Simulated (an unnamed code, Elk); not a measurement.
**Core levels of Tl**

```
CELL_PARAMETERS angstrom
-1.94100 1.94100 1.94100
1.94100 -1.94100 1.94100
1.94100 1.94100 -1.94100
ATOMIC_POSITIONS crystal
Tl 0.00000 0.00000 0.00000
```

The cell is COD entry 9008555, as deposited and not checked against the literature; nothing was relaxed.

These are results of DFT, PBE, all-electron APW+lo, Dirac cores, scalar-relativistic bands (Elk 11.2.3 with local patches), not measurements.

Numerical set-up: a Γ-centred 10×10×10 k mesh, Fermi–Dirac smearing of 0.0272 eV, R·Kmax = 8 on the mean sphere radius, lmax = 10, no spin polarisation; the unnamed code's LAPW agrees with Elk's plain run of this crystal in finding no gap (where the two part, Elk's levels and gaps are left out).

Levels are Kohn–Sham eigenvalues in eV below the Fermi level. Cores are solved by the Dirac equation on point nuclei, without Breit or QED terms; the bands are scalar-relativistic. These are initial-state values: measured binding energies are usually larger (except deep s levels of the heaviest atoms), while splittings and shifts carry over better.

(1) List the core levels of Tl.

(2) What are the spin–orbit splittings of the core shells of Tl?

Shifts from these values (positive: deeper below the Fermi level) under changes of the run:

```tsv
change	Tl 1s (eV)	Tl 5s (eV)
functional AM05	?	+0.04
volume scaled by 1.06	0.00	-0.01
volume scaled by 0.9405	+0.03	+0.05
volume scaled by 0.97	+0.01	+0.02
volume scaled by 1.03	0.00	-0.01
functional PBEsol	?	-0.03
```

(3) Give the missing entry: row "functional PBEsol", column "Tl 1s (eV)".

(4) Give the missing entry: row "functional AM05", column "Tl 1s (eV)".

Answers

(1) 1s 85488.2, 2s 15205.0, 2p1/2 14592.7, 2p3/2 12526.6, 3s 3626.1, 3p1/2 3350.6, 3p3/2 2891.2, 3d3/2 2437.7, 3d5/2 2339.7, 4s 806.39, 4p1/2 687.76, 4p3/2 576.07, 4d3/2 382.81, 4d5/2 361.97, 4f5/2 112.49, 4f7/2 107.89, 5s 126.63.

(2) 2p 2066.1 eV, 3p 459.4 eV, 3d 98.0 eV, 4p 111.7 eV, 4d 20.8 eV, 4f 4.6 eV.

(3) -29.57.

(4) -63.34.

Wall time of the runs: unnamed code, 12 s. They ran on one thread of AMD EPYC 7R43 (Zen 3), where recorded. Some hosts were shared, and the unnamed code was a development build.
